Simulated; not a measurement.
# SnS: stress in a strained cell

Aim: deform SnS (zz strain of +3 %) and compute stress, forces and field gradients with LAPW, PAW and all-electron datasets made for the crystal.

Program: an electronic-structure code. Level of theory: DFT PBEsol, scalar-relativistic. These are calculated values, not measurements.

## (1) Starting point

It takes space group Fm-3m (No. 225, cubic). The conventional cell has a = 5.800 Å, b = 5.800 Å, c = 5.800 Å, α = 90.00°, β = 90.00°, γ = 90.00°. Sn (site symmetry m-3m) is surrounded by 6 S at 2.90 Å. S (site symmetry m-3m) is surrounded by 6 Sn at 2.90 Å.

Coordinates:

```cif
data_structure
_symmetry_space_group_name_H-M 'P 1'
_symmetry_Int_Tables_number 1
_cell_length_a 4.1012
_cell_length_b 4.1012
_cell_length_c 4.1012
_cell_angle_alpha 60.000
_cell_angle_beta 60.000
_cell_angle_gamma 60.000
_cell_volume 48.78
loop_
_atom_site_label
_atom_site_type_symbol
_atom_site_fract_x
_atom_site_fract_y
_atom_site_fract_z
_atom_site_occupancy
Sn1 Sn 0.50000 0.50000 0.50000 1
S1 S 0.00000 0.00000 0.00000 1
```

Atoms are numbered in the order of the input: Sn1, S2.

## (2) The deformed structure

Space group Fm-3m before, I4/mmm after.

## (3) LAPW, all electrons

Input file input.yaml:

```yaml
crystal:
  lattice:
    - [0.0, 2.9, 2.987]
    - [2.9, 0.0, 2.987]
    - [2.9, 2.9, 0.0]
  atoms:
    - { symbol: Sn, position: [0.5, 0.5, 0.5] }
    - { symbol: S, position: [0.0, 0.0, 0.0] }
kpoints:
  mp_grid: { grid: [9, 9, 9] }
  band_path:
    path:
      - [0.0, 0.0, 0.0]
      - [0.0, 0.5, 0.5]
      - [0.25, 0.75, 0.5]
      - [0.0, 0.5, 0.0]
      - [0.0, 0.0, 0.0]
      - [0.5, 0.5, 0.0]
      - [0.3678244886, 0.6321755114, 0.0]
      - [-0.3678244886, 0.3678244886, 0.0]
      - [0.0, 0.0, 0.0]
    npoints: 5
scf:
  occupations: { method: fermi_dirac, width: 0.03 }
hamiltonian:
  xc: pbesol
  pseudopotentials: { kind: all_electron, lapw: { basis_error: 0.0005 } }
output:
  forces: true
  stress: true
  eigenvalues: true
```

The run is started by

```console
dft run input.yaml --threads 1 --pin off --max-ram 3072MiB --backend cpu --events-out ev --progress --plain --runs-dir out
```

The program printed, cut to the lines that bear on the results:

```text
LAPW: plane waves up to 7.178 Å⁻¹, error target 5.0e-4 eV per atom; small_component_spin mean_spin; S in spheres of 1.295 Å, 14 of its electrons in bands, Dirac shells []; Sn in spheres of 1.605 Å, 22 of its electrons in bands, Dirac shells []
[...]
Pseudopotentials: kind: all_electron
Pseudopotential: Sn, LAPW, valence charge 22, Koelling and Harmon's equation, gaussian nucleus
Pseudopotential: S, LAPW, valence charge 14, Koelling and Harmon's equation, gaussian nucleus
Functional definition: PBEsol
[...]
Crystal: 2 atoms, lattice volume = 50.241 Å³
Basis set: ecut = 196.32556733321857 eV, 331 PW (Γ), exchange–correlation at level 2
Bands: 22, of which v1, the nominal top of the filled ones, is band 18 counted from 1 (17 counted from 0)
Symmetry: 16 space group operations
Space group: I4/mmm (ITA 139), of the structure as read, at distance tolerance 3.7e-5 Å
k-points: 75 of 729
[...]
SCF iter   1: F=—  HF=-178861.716402 eV  |F-HF|=—  |Δ(HF+E_count)|=         —  Δρ=2.89e-2  dr2=9.30e-1  ethr=2.58e-3  ⟨swp⟩=2.0  Hψ=10822  notcnv=0
[...]
SCF iter   7: F=-178861.393484 eV  HF=-178861.393484 eV  |F-HF|=7.13e-9  |Δ(HF+E_count)|=   5.80e-8  Δρ=3.74e-6  dr2=6.73e-9  ethr=2.96e-9  ⟨swp⟩=2.0  Hψ=4950  notcnv=0
[...]
NSCF: frozen V_eff on 41 k-points
SCF converged after 7 iterations
Free energy (F): -178861.393484 eV
[...]
E sigma→0 (E₀):  -178861.393483 eV
Entropy (-TS):   -0.000001 eV (-0.000 meV/atom)
Fermi energy:    10.257098 eV
[...]
--- Forces (eV/Å), atoms counted from 1 ---
  atom   1  Sn     0.00000000     0.00000000     0.00000000
  atom   2  S     -0.00000000    -0.00000000     0.00000000
[...]
--- Stress (GPa, compression-positive) ---
       -2.099626       0.000000       0.000000
        0.000000      -2.099626       0.000000
        0.000000       0.000000      -5.021790
  P = ⅓ Tr σ = -3.0737 GPa (-30.737 kbar)
--- Band table (eV; the first three rows and the last of 75) ---
  k-point 0: bands = ["-195.3092", "-140.3708", "-140.3708", "-140.3708", "-119.3557", "-75.1996", "-75.1861", "-75.1861", "-11.5070", "-11.5070", "-11.5048", "-11.5008", "-11.4921", "-3.7399", "5.1065", "7.4788", "7.4788", "7.7316", "14.2741", "14.9331", "14.9331", "15.8059"]
[...]
```

Wall time 23 s (1 thread of Intel Xeon Platinum 8175M at 2.50GHz (Skylake/Cascade Lake), shared host); peak memory 0.41 GiB.

Read from it: pressure -3.07 GPa; gap 0.36 eV, direct, on the line S–S0.

## (4) PAW on the default files

Input file input.yaml:

```yaml
crystal:
  lattice:
    - [0.0, 2.9, 2.987]
    - [2.9, 0.0, 2.987]
    - [2.9, 2.9, 0.0]
  atoms:
    - { symbol: Sn, position: [0.5, 0.5, 0.5] }
    - { symbol: S, position: [0.0, 0.0, 0.0] }
kpoints:
  mp_grid: { grid: [9, 9, 9] }
scf:
  occupations: { method: fermi_dirac, width: 0.03 }
hamiltonian:
  xc: pbesol
  pseudopotentials: { kind: paw }
output:
  forces: true
  stress: true
  eigenvalues: true
  efg: { contact_densities: true }
```

The run is started by

```console
dft run input.yaml --threads 1 --pin off --max-ram 3072MiB --backend cpu --events-out ev --progress --plain --runs-dir out
```

The program printed, cut to the lines that bear on the results:

```text
Sn: output.efg is read without spin–orbit coupling, which moves field gradients at and beside such atoms by some per cent and up to a factor of two; PAW files take it under magnetization.noncollinear and magnetization.spin_orbit
[...]
Pseudopotentials: kind: paw
Pseudopotential: Sn, paw, valence charge 14, recommended cutoff 420 eV (normal)
Pseudopotential: S, paw, valence charge 6, recommended cutoff 420 eV (normal)
Functional definition: PBEsol
[...]
Crystal: 2 atoms, lattice volume = 50.241 Å³
Basis set: ecut = 420 eV, 949 PW (Γ), exchange–correlation on 60×60×60 points (8 copies of the dense FFT grid, shifted against one another)
Bands: 14, of which v1, the nominal top of the filled ones, is band 10 counted from 1 (9 counted from 0)
Symmetry: 16 space group operations
Space group: I4/mmm (ITA 139), of the structure as read, at distance tolerance 3.7e-5 Å
k-points: 75 of 729
[...]
--- Forces (eV/Å), atoms counted from 1 ---
  atom   1  Sn     0.00000000    -0.00000000    -0.00000000
  atom   2  S     -0.00000000     0.00000000    -0.00000000
[...]
--- Stress (GPa, compression-positive) ---
       -2.105551       0.000000       0.000000
        0.000000      -2.105551       0.000000
        0.000000      -0.000000      -5.027586
  P = ⅓ Tr σ = -3.0796 GPa (-30.796 kbar)
--- PAW observables at the nuclei: V_zz in 10²¹ V/m², potentials from the cell's mean, atoms counted from 1 ---
  atom   1  Sn V_zz =    +3.966149   η = 0.0000   by run symmetry: allowed
            electrostatic potential = -8170.603119 V   contact ρ = 1234707.297229 e/Å³
  atom   2  S  V_zz =    +0.164421   η = 0.0000   by run symmetry: allowed
            electrostatic potential = -1634.508347 V   contact ρ = 19705.065536 e/Å³
--- Band table (eV; the first three rows and the last of 75) ---
  k-point 0: bands = ["-13.4338", "-13.4338", "-13.4319", "-13.4262", "-13.4174", "-5.6649", "3.1808", "5.5545", "5.5545", "5.8072", "12.3486", "13.0081", "13.0081", "13.8813"]
[...]
```

It took 5.7 s on 1 thread of Intel Xeon Platinum 8175M at 2.50GHz (Skylake/Cascade Lake), shared host; peak memory 0.45 GiB.

This run gives: pressure -3.08 GPa; gap on the k mesh 0.64 eV (an odd mesh misses the zone boundary); Vzz Sn1 3.97 (η = 0.00), S2 0.16 (η = 0.00) (10²¹ V/m²).

## (5) All-electron PAW on datasets made for the crystal

Changes to input.yaml since step 4:

```diff
@@ -14,3 +14,3 @@
   xc: pbesol
-  pseudopotentials: { kind: paw }
+  pseudopotentials: { kind: all_electron, datasets: crystal }
 output:
```

The run is started by

```console
dft run input.yaml --threads 1 --pin off --max-ram 3072MiB --backend cpu --events-out ev --progress --plain --runs-dir out
```

The program printed, cut to the lines that bear on the results:

```text
[...]
Sn: output.efg is read without spin–orbit coupling, which moves field gradients at and beside such atoms by some per cent and up to a factor of two; PAW files take it under magnetization.noncollinear and magnetization.spin_orbit
[...]
Pseudopotentials: kind: all_electron
Pseudopotential: Sn, paw, valence charge 14, recommended cutoff 260 eV (normal), Koelling and Harmon's equation, gaussian nucleus
Pseudopotential: S, paw, valence charge 6, recommended cutoff 260 eV (normal), Koelling and Harmon's equation, gaussian nucleus
Functional definition: PBEsol
[...]
Crystal: 2 atoms, lattice volume = 50.241 Å³
Basis set: ecut = 260 eV, 491 PW (Γ), exchange–correlation on 48×48×48 points (8 copies of the dense FFT grid, shifted against one another)
Bands: 14, of which v1, the nominal top of the filled ones, is band 10 counted from 1 (9 counted from 0)
Symmetry: 16 space group operations
[...]
--- Forces (eV/Å), atoms counted from 1 ---
  atom   1  Sn     0.00000000     0.00000000     0.00000000
  atom   2  S     -0.00000000     0.00000000     0.00000000
[...]
--- Stress (GPa, compression-positive) ---
       -2.099862       0.000000       0.000000
        0.000000      -2.099862       0.000000
        0.000000       0.000000      -5.021998
  P = ⅓ Tr σ = -3.0739 GPa (-30.739 kbar)
--- PAW observables at the nuclei: V_zz in 10²¹ V/m², potentials from the cell's mean, atoms counted from 1 ---
  atom   1  Sn V_zz =    +4.079827   η = 0.0000   by run symmetry: allowed
            electrostatic potential = -8168.663647 V   contact ρ = 1234607.049394 e/Å³
  atom   2  S  V_zz =    +0.160945   η = 0.0000   by run symmetry: allowed
            electrostatic potential = -1633.088900 V   contact ρ = 19723.007741 e/Å³
--- Band table (eV; the first three rows and the last of 75) ---
  k-point 0: bands = ["-11.5068", "-11.5068", "-11.5047", "-11.5009", "-11.4924", "-3.7398", "5.1066", "7.4789", "7.4789", "7.7316", "14.2743", "14.9331"]
[...]
```

It took 15 s on 1 thread of Intel Xeon Platinum 8175M at 2.50GHz (Skylake/Cascade Lake), shared host; peak memory 0.48 GiB.

Read from it: pressure -3.07 GPa; gap on the k mesh 0.64 eV (an odd mesh misses the zone boundary); Vzz Sn1 4.08 (η = 0.00), S2 0.16 (η = 0.00) (10²¹ V/m²).

## (6) Side by side

Stress (GPa, compression positive):

| method | xx | yy | zz | yz | xz | xy |
| --- | --- | --- | --- | --- | --- | --- |
| LAPW | -2.10 | -2.10 | -5.02 | 0.00 | 0.00 | 0.00 |
| PAW | -2.11 | -2.11 | -5.03 | 0.00 | 0.00 | 0.00 |
| crystal datasets | -2.10 | -2.10 | -5.02 | 0.00 | 0.00 | 0.00 |

```
          method  pressure (GPa)  gap on the k mesh (eV)  Vzz Sn1 (10²¹ V/m²)  Vzz S2 (10²¹ V/m²)  SCF cycles, all passes
            LAPW           -3.07                    0.64                    –                   –                       7
             PAW           -3.08                    0.64                 3.97                0.16                       6
crystal datasets           -3.07                    0.64                 4.08                0.16                       8
```

## (7) Outcome

```
                                 quantity                                              value
                                 pressure  LAPW -3.07, PAW -3.08, crystal datasets -3.07 GPa
largest shear or deviatoric stress (LAPW)                                           1.95 GPa
```

**Reading.** The largest part of the stress beyond the pressure is 1.95 GPa in size, in the zz component; the atoms are carried along and not relaxed. No run of the undeformed cell stands beside it, so the pressure holds what the given cell had before the change. PAW: stress within 0.01 GPa of LAPW. Crystal datasets: stress within 0.01 GPa of LAPW.
